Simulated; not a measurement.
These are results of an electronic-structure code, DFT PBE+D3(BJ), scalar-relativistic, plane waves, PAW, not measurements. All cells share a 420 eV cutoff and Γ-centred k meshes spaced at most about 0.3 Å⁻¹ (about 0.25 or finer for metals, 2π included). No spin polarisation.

Temperature and zero-point effects are left out.

Two forms of PdCl2 were relaxed alike.

A.

```yaml
crystal:
  lattice:
    - [5.45036, 0.00000, 0.00000]
    - [0.00000, 3.95838, 0.00000]
    - [-1.90566, 0.00000, 6.16736]
  atoms:
    - { symbol: Pd, position: [0.00000, 0.00000, 0.50000] }
    - { symbol: Pd, position: [0.00000, 0.50000, 0.00000] }
    - { symbol: Cl, position: [0.25688, 0.25479, 0.31611] }
    - { symbol: Cl, position: [0.74312, 0.75479, 0.18389] }
    - { symbol: Cl, position: [0.74312, 0.74521, 0.68389] }
    - { symbol: Cl, position: [0.25688, 0.24521, 0.81611] }
```

B.

```yaml
crystal:
  lattice:
    - [2.97002, 0.00000, 0.00000]
    - [0.00000, 2.97002, 0.00000]
    - [0.00000, 0.00000, 7.80496]
  atoms:
    - { symbol: Pd, position: [0.00000, 0.00000, 0.00000] }
    - { symbol: Cl, position: [0.00000, 0.00000, 0.28354] }
    - { symbol: Cl, position: [0.00000, 0.00000, 0.71646] }
```

Question: Which form is favoured at zero pressure, and by what margin per atom?

Answer: A is lower, by 0.46 eV/atom. A has space group P2_1/c (No. 14), 22.2 Å³/atom and a gap of 0.58 eV on its mesh; B has space group P4/mmm (No. 123), 22.9 Å³/atom and no gap. Counting Cl atoms around Pd (those within 1.25 times the shortest such distance or 1.15 times the sum of covalent radii), A has Pd 4 and B has Pd 2. Origin: A, reached from a Materials Project cell; B, invented. Checks on B: no imaginary mode at Γ (other wave vectors untested).

Kohn–Sham gaps at this level usually fall short of measured ones.
